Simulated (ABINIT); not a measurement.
B2W:

```
W B
1.0
     3.02000    0.00000    0.00000
    -1.51000    2.61540    0.00000
     0.00000    0.00000    3.05000
W B
1 2
Direct
  0.00000 0.00000 0.00000
  0.66667 0.33333 0.50000
  0.33333 0.66667 0.50000
```

- Program: ABINIT 10.8.3 (patched build)
- Task: single point
- Functional: PBEsol
- Potentials or basis: PseudoDojo NC SR PBEsol v0.4.1 standard
- Cutoff: 1034 eV
- k mesh: 10 × 10 × 9
- Occupations: fermi-dirac, width 0.05 eV
- Spin: no spin polarisation

On this cell: pressure 30.5 GPa; largest force under 0.003 eV/Å; band gap on the k mesh none (metal or under the smearing width).

The same run follows on a disturbed copy (atoms moved at random, drawn with an rms of 0.05 Å):

```
W B
1.0
     3.02000    0.00000    0.00000
    -1.51000    2.61540    0.00000
     0.00000    0.00000    3.05000
W B
1 2
Cartesian
  -0.0018 0.0072 -0.0178
  1.4904 0.8606 1.5422
  -0.0103 1.7911 1.5094
```

What changes?

The energy (extrapolated to zero smearing) moves by +12.9 meV/atom; pressure 31.1 GPa; largest force 1.065 eV/Å; band gap on the k mesh none (metal or under the smearing width).

Forces in eV/Å, atoms in the order of the input:
```
W   -0.098  0.039  0.374
B    0.177  0.966 -0.413
B   -0.078 -1.005  0.039
```

Stress tensor (GPa, compression positive):
```
26.22  0.06 -0.17
 0.06 26.36 -0.12
-0.17 -0.12 40.67
```

Caveats: the pressure on the cell as given is tens of GPa (some runs).

Cost: of two timed runs behind this (PBEsol single point; inputs of 3 atoms), the shorter needed 44 s of wall time and the longer 5.1 min, on one thread of Arm Neoverse V2. Launch command: `abinit run.abi > log 2>&1`. The hosts were shared with other jobs.
